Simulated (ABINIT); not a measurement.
LaAs:

```
La As
1.0
     0.00000    3.07550    3.07550
     3.07550    0.00000    3.07550
     3.07550    3.07550    0.00000
La As
1 1
Cartesian
  3.0755 3.0755 3.0755
  0.0000 0.0000 0.0000
```

- Program: ABINIT 10.8.3 (patched build)
- Task: relaxation of cell and atoms
- Functional: PBEsol
- Potentials or basis: PseudoDojo NC SR PBEsol v0.4 stringent
- Cutoff: 1497 eV
- k mesh: 6 × 6 × 6
- Occupations: fermi-dirac, width 0.05 eV
- Spin: no spin polarisation

At the start: pressure -1.4 GPa; volume 29.09 Å³/atom.

Task: Where does the relaxation end?

Result: Over 4 steps the energy falls by 2.4 meV/atom and the volume is 28.52 Å³/atom (-2.0 %); space group Fm-3m (No. 225, to 0.05 Å).

Step by step:
```tsv
step	energy change (eV)	largest force (eV/Å)	pressure (GPa)	volume (Å³)
1	0.0000	0.0000	-1.35	58.18
2	-0.0018	0.0000	-1.08	57.94
3	-0.0049	0.0000	0.03	57.02
4	-0.0049	0.0000	0.00	57.04
```

Final structure:
```
CELL_PARAMETERS angstrom
0.00000 3.05530 3.05530
3.05530 0.00000 3.05530
3.05530 3.05530 0.00000
ATOMIC_POSITIONS crystal
La 0.50000 0.50000 0.50000
As 0.00000 0.00000 0.00000
```

Time and hardware: the PBEsol cell relaxation behind this (2 atoms in its input) needed 6.1 min on 4 MPI ranks of Arm Neoverse V2. Command: `mpirun --bind-to none -np 4 abinit run.abi > log 2>&1`. The host was shared with other jobs.
